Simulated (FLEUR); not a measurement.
# LaP (Fm-3m) in FLEUR: a series of runs

The runs below take LaP through equation of state, with PBE.

Program: FLEUR MaX-R8.1 (later development tree). These are calculated values, not measurements. Logs are shortened: lines on timing, memory, paths and dates and some standing lists are left out, and cuts for length are marked.

## 1. Starting point

It takes space group Fm-3m (No. 225, cubic). Conventional cell: a = 6.025 Å, b = 6.025 Å, c = 6.025 Å, α = 90.00°, β = 90.00°, γ = 90.00°. Around La (site symmetry m-3m) lie 6 P at 3.01 Å. P (site symmetry m-3m) is surrounded by 6 La at 3.01 Å.

## 2. Equation of state, PBE, 25.70 Å³/atom (volume scaled by 0.94)

inp.xml reads:

```xml
<?xml version="1.0" encoding="UTF-8" standalone="no"?>
<fleurInput fleurInputVersion="0.39">
   <comment>
      LaP                                                                                                 
   </comment>
   <calculationSetup>
      <cutoffs Kmax="4.47" Gmax="13.9" GmaxXC="13.9" numbands="0"/>
      <scfLoop itmax="60" minDistance="0.00001" maxIterBroyd="15" imix="Anderson" alpha="0.05" precondParam="0.0" spinf="2.0" sdNocoIR="T"/>
      <coreElectrons ctail="T" frcor="F" kcrel="0" coretail_lmax="0"/>
      <xcFunctional name="pbe" relativisticCorrections="F"/>
      <magnetism jspins="1"/>
      <soc l_soc="F" theta="0.0" phi="0.0" spav="F"/>
      <expertModes spex="0" secvar="F"/>
      <geometryOptimization l_f="F" forcealpha="1.0" forcemix="BFGS" epsdisp="0.0005" epsforce="0.0002"/>
      <ldaU l_linMix="F" mixParam="0.05" spinf="1.0"/>
   </calculationSetup>
   <cell>
      <bzIntegration valenceElectrons="22.0" mode="hist" fermiSmearingEnergy="0.00183747">
         <kPointListSelection listName="default-1"/>
         <!-- k-points included here -->
         <xi:include xmlns:xi="http://www.w3.org/2001/XInclude" href="kpts.xml"> </xi:include>
      </bzIntegration>
      <!-- symmetry operations included here -->
      <xi:include xmlns:xi="http://www.w3.org/2001/XInclude" href="sym.xml"> </xi:include>
      <bulkLattice scale="0.9795861087">
         <bravaisMatrix>
            <row-1>    0.0000000000000000     5.6927999503575002     5.6927999503575002</row-1>
            <row-2>    5.6927999503575002     0.0000000000000000     5.6927999503575002</row-2>
            <row-3>    5.6927999503575002     5.6927999503575002     0.0000000000000000</row-3>
         </bravaisMatrix>
      </bulkLattice>
   </cell>
   <atomSpecies>
      <species name="Lanthanum (La)" element="La" atomicNumber="57">
         <mtSphere radius="2.66" gridPoints="879" logIncrement="0.015"/>
         <atomicCutoffs lmax="11" lnonsphr="8"/>
         <electronConfig flipSpins="F">
            <coreConfig>(1s1/2) (2s1/2) (2p1/2) (2p3/2) (3s1/2) (3p1/2) (3p3/2) (4s1/2) (3d3/2) (3d5/2) (4p1/2) (4p3/2) (4d3/2) (4d5/2)</coreConfig>
            <valenceConfig>(5s1/2) (5p1/2) (5p3/2) (6s1/2) (5d3/2) (5d5/2)</valenceConfig>
            <stateOccupation state="(5d3/2)" spinUp="0.200000" spinDown="0.200000"/>
            <stateOccupation state="(5d5/2)" spinUp="0.300000" spinDown="0.300000"/>
         </electronConfig>
         <energyParameters s="6" p="5" d="5" f="4"/>
         <lo type="SCLO" l="0" n="5" eDeriv="0"/>
         <lo type="HELO" l="1" n="6" eDeriv="0"/>
         <lo type="HELO" l="1" n="6" eDeriv="1"/>
         <lo type="SCLO" l="2" n="5" eDeriv="2"/>
         <lo type="SCLO" l="3" n="4" eDeriv="2"/>
      </species>
      <species name="Phosphorous (P)" element="P" atomicNumber="15">
         <mtSphere radius="2.19" gridPoints="747" logIncrement="0.016"/>
         <atomicCutoffs lmax="9" lnonsphr="7"/>
         <electronConfig flipSpins="F">
            <coreConfig>(1s1/2) (2s1/2)</coreConfig>
            <valenceConfig>(2p1/2) (2p3/2) (3s1/2) (3p1/2) (3p3/2)</valenceConfig>
            <stateOccupation state="(3p1/2)" spinUp="0.500000" spinDown="0.500000"/>
            <stateOccupation state="(3p3/2)" spinUp="1.000000" spinDown="1.000000"/>
         </electronConfig>
         <energyParameters s="3" p="3" d="3" f="4"/>
         <lo type="SCLO" l="1" n="2" eDeriv="0"/>
         <lo type="SCLO" l="0" n="3" eDeriv="2"/>
         <lo type="SCLO" l="2" n="3" eDeriv="2"/>
         <lo type="SCLO" l="3" n="4" eDeriv="2"/>
      </species>
   </atomSpecies>
   <atomGroups>
      <atomGroup species="Lanthanum (La)">
         <relPos label="                   1">.0000000000 .0000000000 .0000000000</relPos>
         <force calculate="T" relaxXYZ="TTT"/>
      </atomGroup>
      <atomGroup species="Phosphorous (P)">
         <relPos label="                   2">1.000/2.000 1.000/2.000 1.000/2.000</relPos>
         <force calculate="T" relaxXYZ="TTT"/>
      </atomGroup>
   </atomGroups>
   <output dos="F" band="F" slice="F">
      <checks vchk="F" cdinf="F"/>
      <bandDOS minEnergy="-.5*Htr" maxEnergy="0.5*Htr" sigma="0.015" storeEVData="T"/>
      <vacuumDOS vacdos="F" integ="F" star="F" nstars="0" locx1="0.0" locy1="0.0" locx2="0.0" locy2="0.0" nstm="0" tworkf="0.0"/>
      <unfoldingBand unfoldBand="F" supercellX="1" supercellY="1" supercellZ="1"/>
      <plotting iplot="0" polar="F">
         <plot TwoD="T" vec1="  1.0  0.0  0.0" vec2="  0.0  1.0  0.0" vec3="  0.0  0.0  1.0" zero="  0.0  0.0  0.0" file="plot"/>
      </plotting>
      <chargeDensitySlicing numkpt="0" minEigenval="0.0" maxEigenval="0.0" nnne="0" pallst="F"/>
      <specialOutput eonly="F"/>
      <moessbauerParams electricFieldGradient="T" isomerShift="T" coreHyperfine="T" valenceHyperfine="T"/>
      <magneticCircularDichroism mcd="F" energyLo="-10.0" energyUp="0.0"/>
   </output>
  <!-- We include the file relax.xml here to enable relaxations (see documentation) -->
  <xi:include xmlns:xi="http://www.w3.org/2001/XInclude" href="relax.xml"> <xi:fallback/> </xi:include>
</fleurInput>
```

Potentials or basis: all-electron, FLAPW.

Started as:

```bash
$ inpgen -f crystal.txt -profile fastHighL
$ # inp.xml edited to the form shown
$ fleur_MPI
```

Log:

```text
Welcome to FLEUR        (www.flapw.de)
      MaX-Release 8.1          (www.max-centre.eu)

 ========== k-point set info ==========
 Selected k-point list: default-1
 k-point list type: mesh
 8 x 8 x 8
 Number of k points: 29

 ------------Calculation Setup---------------------------
 Number of MPI-tasks      :            1
 Number of PE/node        :            1
 Number of OMP-threads    :            1
 Most efficient MPI parallelization for:
           1          29
 Additional eigenvalue parallelization possible
 Number of basis functions:          614
 Approximate size of matrices (H+S) per k-point:         0.006 GB
 --------------------------------------------------------
 Iteration:     1   Distance:       6.38047991 me/bohr^3
 Iteration:     2   Distance:       5.75155023 me/bohr^3
 Iteration:     3   Distance:       2.75403226 me/bohr^3
 Iteration:     4   Distance:       1.73567130 me/bohr^3
 Iteration:     5   Distance:       0.83258556 me/bohr^3
 Iteration:     6   Distance:       0.28152705 me/bohr^3
 Iteration:     7   Distance:       0.25253354 me/bohr^3
 Iteration:     8   Distance:       0.01849152 me/bohr^3
 Iteration:     9   Distance:       0.01753907 me/bohr^3
 Iteration:    10   Distance:       0.00180526 me/bohr^3
 Iteration:    11   Distance:       0.00117863 me/bohr^3
 Iteration:    12   Distance:       0.00014939 me/bohr^3
 Iteration:    13   Distance:       0.00009109 me/bohr^3
 Iteration:    14   Distance:       0.00002622 me/bohr^3
 Iteration:    15   Distance:       0.00000168 me/bohr^3

 ********************************************************************
 Run finished successfully
 Stop message:
   all done
 ********************************************************************
```

out.xml (last iteration):

```text
<iteration numberForCurrentRun="   15" overallNumber="   15">
         <energyParameters units="Htr">
            <atomicEP atomType="1" spin="1" branch="6s" branchLowest="-0.67" branchHighest="3.01" value="0.2916159174"/>
            <atomicEP atomType="1" spin="1" branch="5p" branchLowest="-6.70" branchHighest="0.06" value="-0.2005641252"/>
            <atomicEP atomType="1" spin="1" branch="5d" branchLowest="-3.18" branchHighest="1.22" value="0.3747056411"/>
            <atomicEP atomType="1" spin="1" branch="4f" branchLowest="-9.99" branchHighest="0.53" value="0.4574975340"/>
            <loAtomicEP atomType="1" spin="1" branch="5s" branchLowest="-9.14" branchHighest="-0.67" value="-0.8160143427"/>
            <heloAtomicEP atomType="1" spin="1" branch="6p" branchLowest="2.49" branchHighest="2.49" value="2.4900123801"/>
            <heloAtomicEP atomType="1" spin="1" branch="6p" branchLowest="2.49" branchHighest="2.49" value="2.4900123801"/>
            <loAtomicEP atomType="1" spin="1" branch="5d" branchLowest="-3.18" branchHighest="1.22" value="0.3735541577"/>
            <loAtomicEP atomType="1" spin="1" branch="4f" branchLowest="-9.99" branchHighest="0.53" value="0.4545590713"/>
            <atomicEP atomType="2" spin="1" branch="3s" branchLowest="-5.78" branchHighest="0.82" value="-0.0170560635"/>
            <atomicEP atomType="2" spin="1" branch="3p" branchLowest="-3.96" branchHighest="1.33" value="0.2263610958"/>
            <atomicEP atomType="2" spin="1" branch="3d" branchLowest="-9.99" branchHighest="1.90" value="0.4546499972"/>
            <atomicEP atomType="2" spin="1" branch="4f" branchLowest="-9.99" branchHighest="4.04" value="0.6257456449"/>
            <loAtomicEP atomType="2" spin="1" branch="2p" branchLowest="-9.99" branchHighest="-3.96" value="-3.9581457399"/>
            <loAtomicEP atomType="2" spin="1" branch="3s" branchLowest="-5.78" branchHighest="0.82" value="-0.0170560635"/>
            <loAtomicEP atomType="2" spin="1" branch="3d" branchLowest="-9.99" branchHighest="1.90" value="0.4546484168"/>
            <loAtomicEP atomType="2" spin="1" branch="4f" branchLowest="-9.99" branchHighest="4.04" value="0.6257485922"/>
         </energyParameters>
         <eigenvalues>
            <eigenvaluesAt spin="1" ikpt="1" k_x="0.00000000" k_y="0.00000000" k_z="0.00000000">
                      -3.9580431283       -3.9580431283       -3.9580431283       -0.8166177081       -0.2106767984
                      -0.2106767984       -0.2106767984       -0.0001950281        0.3450293364        0.3450293364
                       0.3450293364        0.4070179413        0.4070179413        0.4070179413        0.4409899248
                       0.4409899248        0.4453030755        0.4696736293
            </eigenvaluesAt>
            <eigenvaluesAt spin="1" ikpt="2" k_x="0.00000000" k_y="0.00000000" k_z="0.12500000">
                      -3.9580431281       -3.9580431281       -3.9580431196       -0.8162626341       -0.2161890518
                      -0.2110160428       -0.2110160428        0.0089330722        0.3194480310        0.3278936914
                       0.3278936914        0.4077304188        0.4154244095        0.4154244095        0.4520641244
                       0.4520641244        0.4535538799        0.4697551914
            </eigenvaluesAt>
            <eigenvaluesAt spin="1" ikpt="3" k_x="0.00000000" k_y="0.00000000" k_z="0.25000000">
                      -3.9580431472       -3.9580430983       -3.9580430983       -0.8154002951       -0.2282174209
                      -0.2118275384       -0.2118275384        0.0307246937        0.2750739772        0.3009269164
                       0.3009269164        0.4137642079        0.4338239890        0.4338239890        0.4604128281
                       0.4604128281        0.4628643831        0.4699530820
            </eigenvaluesAt>
            <eigenvaluesAt spin="1" ikpt="4" k_x="0.00000000" k_y="0.00000000" k_z="0.37500000">
[... 22 lines left out ...]
            <state n="3" l="0" j="0.5" energy="-47.7917737118" weight="1.0000000000"/>
            <state n="3" l="1" j="0.5" energy="-42.3587360784" weight="1.0000000000"/>
            <state n="3" l="1" j="1.5" energy="-39.3995454570" weight="2.0000000000"/>
            <state n="4" l="0" j="0.5" energy="-9.1449513458" weight="1.0000000000"/>
            <state n="3" l="2" j="1.5" energy="-29.8884322965" weight="2.0000000000"/>
            <state n="3" l="2" j="2.5" energy="-29.2553761077" weight="3.0000000000"/>
            <state n="4" l="1" j="0.5" energy="-7.1464702810" weight="1.0000000000"/>
            <state n="4" l="1" j="1.5" energy="-6.5175109717" weight="2.0000000000"/>
            <state n="4" l="2" j="1.5" energy="-3.2430374790" weight="2.0000000000"/>
            <state n="4" l="2" j="2.5" energy="-3.1339506398" weight="3.0000000000"/>
         </coreStates>
         <coreStates atomType="     2" atomicNumber=" 15" spin="1" kinEnergy="    245.5579470558" eigValSum="   -163.4812557818" lostElectrons=" 0.000029">
            <state n="1" l="0" j="0.5" energy="-75.9625375597" weight="1.0000000000"/>
            <state n="2" l="0" j="0.5" energy="-5.7780903312" weight="1.0000000000"/>
         </coreStates>
         <allElectronCharges>
            <spinDependentCharge spin="1" total="72.0000000" interstitial="4.3254955" mtSpheres="67.6745045"/>
            <totalCharge value="71.9999999919"/>
         </allElectronCharges>
         <moessbauerParams unitsHFF="kG" unitsIS="e/bohr^3" unitsEFG="Htr/bohr^2">
            <coreIsomerShift atomType="1" isTotal="360069.93206">
               <shell n="1" l="0" isomerShift="310338.11179"/>
               <shell n="2" l="0" isomerShift="38437.71485"/>
               <shell n="2" l="1" isomerShift="1251.89604"/>
               <shell n="3" l="0" isomerShift="7892.19756"/>
               <shell n="3" l="1" isomerShift="281.26577"/>
               <shell n="4" l="0" isomerShift="1807.07806"/>
               <shell n="3" l="2" isomerShift="0.00007"/>
               <shell n="4" l="1" isomerShift="61.66791"/>
               <shell n="4" l="2" isomerShift="0.00002"/>
            </coreIsomerShift>
            <coreIsomerShift atomType="2" isTotal="2376.94555">
               <shell n="1" l="0" isomerShift="2214.00179"/>
               <shell n="2" l="0" isomerShift="162.94376"/>
            </coreIsomerShift>
            <isomerShift atomType="1" nucleusRadius="0.0001223" averageDensity="360398.91000"/>
            <isomerShift atomType="2" nucleusRadius="0.0000742" averageDensity="2389.61126"/>
            <electricFieldGradient atomType="1" VXX="0.00000" VYY="0.00000" VZZ="0.00000" asymParam="0.00000">
            </electricFieldGradient>
            <electricFieldGradient atomType="2" VXX="0.00000" VYY="0.00000" VZZ="0.00000" asymParam="0.00000">
            </electricFieldGradient>
         </moessbauerParams>
         <totalEnergy                                    value="    -8839.8760287198" units="Htr">
            <sumOfEigenvalues                            value="    -5424.5974865166">
               <coreElectrons value="-5399.7025159989"/>
               <valenceElectrons value="-24.8949705177"/>
            </sumOfEigenvalues>
            <densityCoulombPotentialIntegral value="-14565.6172859191"/>
            <densityEffectivePotentialIntegral value="-14862.3178008961"/>
            <chargeDenXCDenIntegral value="-227.4310641128"/>
            <FockExchangeEnergyValence value="0.0000000000"/>
            <FockExchangeEnergyCore value="0.0000000000"/>
            <atomTypeDependentContributions atomType="1">
               <electronNucleiInteractionDifferentMTs value="10319.1621883445"/>
               <MadelungTerm value="-35.7764779609"/>
            </atomTypeDependentContributions>
            <atomTypeDependentContributions atomType="2">
               <electronNucleiInteractionDifferentMTs value="404.4757204050"/>
               <MadelungTerm value="-7.9422493165"/>
            </atomTypeDependentContributions>
            <tkbTimesEntropy value="0.0001226509"/>
            <freeEnergy value="-8839.8761513707"/>
            <extrapolationTo0K value="-8839.8760900453"/>
         </totalEnergy>
         <densityConvergence units="me/bohr^3">
            <chargeDensity spin="1" distance="0.0000016766"/>
         </densityConvergence>
      </iteration>
```

It took 46 s on 1 thread of Arm Neoverse V2, shared host; peak memory 0.07 GiB.

Results:

| Property | Result |
| --- | --- |
| Free energy | -240545.2843 eV |
| Band gap on the k mesh | none (metal or under the smearing width) |
| Valence electrons inside the program's atomic spheres | La 8.30; P 9.38 (radii La 2.66, P 2.19 bohr) |

## 3. Equation of state, PBE, 26.25 Å³/atom (volume scaled by 0.96)

inp.xml: that of step 2 with these lines changed.

```diff
@@ -24,3 +24,3 @@
       <xi:include xmlns:xi="http://www.w3.org/2001/XInclude" href="sym.xml"> </xi:include>
-      <bulkLattice scale="0.9795861087">
+      <bulkLattice scale="0.9864848297">
          <bravaisMatrix>
```

Potentials or basis: all-electron, FLAPW.

Started as:

```bash
$ inpgen -f crystal.txt -profile fastHighL
$ # inp.xml edited to the form shown
$ fleur_MPI
```

It took 47 s on 1 thread of Arm Neoverse V2, shared host; peak memory 0.07 GiB.

The run converged. Its results:

```yaml
Free_energy: -240545.3211 eV
Band_gap_on_the_k_mesh: none (metal or under the smearing width)
Valence_electrons_inside_the_program's_atomic_spheres: La 8.28; P 9.36 (radii La 2.66, P 2.19 bohr)
```

## 4. Equation of state, PBE, 26.79 Å³/atom (volume scaled by 0.98)

inp.xml: that of step 3 with these lines changed.

```diff
@@ -24,3 +24,3 @@
       <xi:include xmlns:xi="http://www.w3.org/2001/XInclude" href="sym.xml"> </xi:include>
-      <bulkLattice scale="0.9864848297">
+      <bulkLattice scale="0.9932883884">
          <bravaisMatrix>
```

Started as:

```bash
$ inpgen -f crystal.txt -profile fastHighL
$ # inp.xml edited to the form shown
$ fleur_MPI
```

Run time: 51 s. Hardware: 1 thread of Arm Neoverse V2, shared host; peak memory 0.07 GiB.

The run converged. Its results:

```yaml
Free_energy: -240545.3453 eV
Band_gap_on_the_k_mesh: none (metal or under the smearing width)
Valence_electrons_inside_the_program's_atomic_spheres: La 8.26; P 9.35 (radii La 2.66, P 2.19 bohr)
```

## 5. Equation of state, PBE, 27.34 Å³/atom

inp.xml: that of step 4 with these lines changed.

```diff
@@ -24,3 +24,3 @@
       <xi:include xmlns:xi="http://www.w3.org/2001/XInclude" href="sym.xml"> </xi:include>
-      <bulkLattice scale="0.9932883884">
+      <bulkLattice scale="1.0000000000">
          <bravaisMatrix>
```

Started as:

```bash
$ inpgen -f crystal.txt -profile fastHighL
$ # inp.xml edited to the form shown
$ fleur_MPI
```

Run time: 50 s. Hardware: 1 thread of Arm Neoverse V2, shared host; peak memory 0.07 GiB.

The run converged. Its results:

- Free energy: -240545.3580 eV
- Band gap on the k mesh: none (metal or under the smearing width)
- Valence electrons inside the program's atomic spheres: La 8.24; P 9.33 (radii La 2.66, P 2.19 bohr)

## 6. Equation of state, PBE, 27.89 Å³/atom (volume scaled by 1.02)

inp.xml: that of step 5 with these lines changed.

```diff
@@ -24,3 +24,3 @@
       <xi:include xmlns:xi="http://www.w3.org/2001/XInclude" href="sym.xml"> </xi:include>
-      <bulkLattice scale="1.0000000000">
+      <bulkLattice scale="1.0066227096">
          <bravaisMatrix>
```

Potentials or basis: all-electron, FLAPW.

Started as:

```bash
$ inpgen -f crystal.txt -profile fastHighL
$ # inp.xml edited to the form shown
$ fleur_MPI
```

Run time: 53 s. Hardware: 1 thread of Arm Neoverse V2, shared host; peak memory 0.07 GiB.

It converged, with:

```yaml
Free_energy: -240545.3604 eV
Band_gap_on_the_k_mesh: none (metal or under the smearing width)
Valence_electrons_inside_the_program's_atomic_spheres: La 8.22; P 9.32 (radii La 2.66, P 2.19 bohr)
```

## 7. Equation of state, PBE, 28.43 Å³/atom (volume scaled by 1.04)

inp.xml: that of step 6 with these lines changed.

```diff
@@ -24,3 +24,3 @@
       <xi:include xmlns:xi="http://www.w3.org/2001/XInclude" href="sym.xml"> </xi:include>
-      <bulkLattice scale="1.0066227096">
+      <bulkLattice scale="1.0131594038">
          <bravaisMatrix>
```

Started as:

```bash
$ inpgen -f crystal.txt -profile fastHighL
$ # inp.xml edited to the form shown
$ fleur_MPI
```

Run time: 55 s. Hardware: 1 thread of Arm Neoverse V2, shared host; peak memory 0.08 GiB.

Results (log left out):

| Quantity | Value |
| --- | --- |
| Free energy | -240545.3533 eV |
| Band gap on the k mesh | none (metal or under the smearing width) |
| Valence electrons inside the program's atomic spheres | La 8.20; P 9.31 (radii La 2.66, P 2.19 bohr) |

## 8. Equation of state, PBE, 28.98 Å³/atom (volume scaled by 1.06)

inp.xml: that of step 7 with these lines changed.

```diff
@@ -24,3 +24,3 @@
       <xi:include xmlns:xi="http://www.w3.org/2001/XInclude" href="sym.xml"> </xi:include>
-      <bulkLattice scale="1.0131594038">
+      <bulkLattice scale="1.0196128224">
          <bravaisMatrix>
```

Started as:

```bash
$ inpgen -f crystal.txt -profile fastHighL
$ # inp.xml edited to the form shown
$ fleur_MPI
```

Wall time 59 s (1 thread of Arm Neoverse V2, shared host); peak memory 0.07 GiB.

The run converged. Its results:

- Free energy: -240545.3376 eV
- Band gap on the k mesh: none (metal or under the smearing width)
- Valence electrons inside the program's atomic spheres: La 8.19; P 9.30 (radii La 2.66, P 2.19 bohr)

## 9. Equation of state, PBE

Potentials or basis: all-electron, FLAPW.

This step only gathers the single runs of the series.

Results:

```yaml
Equilibrium_volume: 27.74 Å³/atom
Bulk_modulus: 72 GPa
Pressure_derivative_of_the_bulk_modulus: 3.8
```

Energy against volume, from the lowest point:
```tsv
volume (Å³/atom)	energy (meV/atom)
25.699	38.03
26.245	19.66
26.792	7.56
27.339	1.17
27.886	0.00
28.432	3.56
28.979	11.40
```

The run has no spin-orbit coupling, so splittings on La are missing. Zero-point motion and thermal expansion aren't in these numbers.
